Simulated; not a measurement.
**Stability checks on a candidate for AlCu**

The structure comes from a generated guess, relaxed at this level; another structure or a mixture of phases may lie lower.

These are results of an electronic-structure code, DFT PBE, scalar-relativistic, plane waves, PAW, not measurements. Plane waves to 420 eV, a 24×24×14 mesh through Γ for the 2-atom cell and 0.10 eV Gaussian smearing; no spin polarisation.

```cif
data_structure
_symmetry_space_group_name_H-M 'P-6m2'
_symmetry_Int_Tables_number 187
_cell_length_a 2.7915
_cell_length_b 2.7915
_cell_length_c 4.0710
_cell_angle_alpha 90.000
_cell_angle_beta 90.000
_cell_angle_gamma 120.000
_cell_volume 27.47
loop_
_atom_site_label
_atom_site_type_symbol
_atom_site_symmetry_multiplicity
_atom_site_Wyckoff_symbol
_atom_site_fract_x
_atom_site_fract_y
_atom_site_fract_z
_atom_site_occupancy
Al1 Al 1 a 0.00000 0.00000 0.00000 1
Cu1 Cu 1 d 0.33333 0.66667 0.50000 1
```

Formation energies are uncorrected and refer to the elements' standard structures at the same level.

Problem. These tests were run: energy against the elements; random kick, then relaxation without symmetry; phonons at Γ. What do they show?

Solution.

```tsv
test	result
energy against the elements	−0.13 eV/atom
random kick, then relaxation without symmetry	returns
phonons at Γ	lowest optical mode 170 cm⁻¹
```

It fails none of these tests. Whether a mixture of other phases lies lower isn't tested here. Phonons away from Γ weren't computed.

The kick test ran on a coarse mesh. The run for the phonons used a 24×24×14 k mesh and Fermi–Dirac smearing of 0.15 eV. Another cell of AlCu relaxed alike, in C2/m (a cell as deposited in COD), lies 90 meV/atom lower, so this cell isn't the stable form at this level.

Wall time of the runs, where recorded: PBE single point (2 atoms), 0.9 s on one thread; PBE cell relaxation (2 runs, 2 to 10 atoms), 38 s to 2.5 min each on 1 to 4 threads; PBE phonon run, 3.2 min on one thread. They ran on Arm Neoverse V2. Launch command of the longest: `dft run input.yaml --threads 1 --pin off --max-ram 3072MiB --backend cpu --events-out ev --progress --plain --runs-dir out`. This isn't a like-for-like benchmark. The hosts were shared, so the times are rough. The program was a development build.
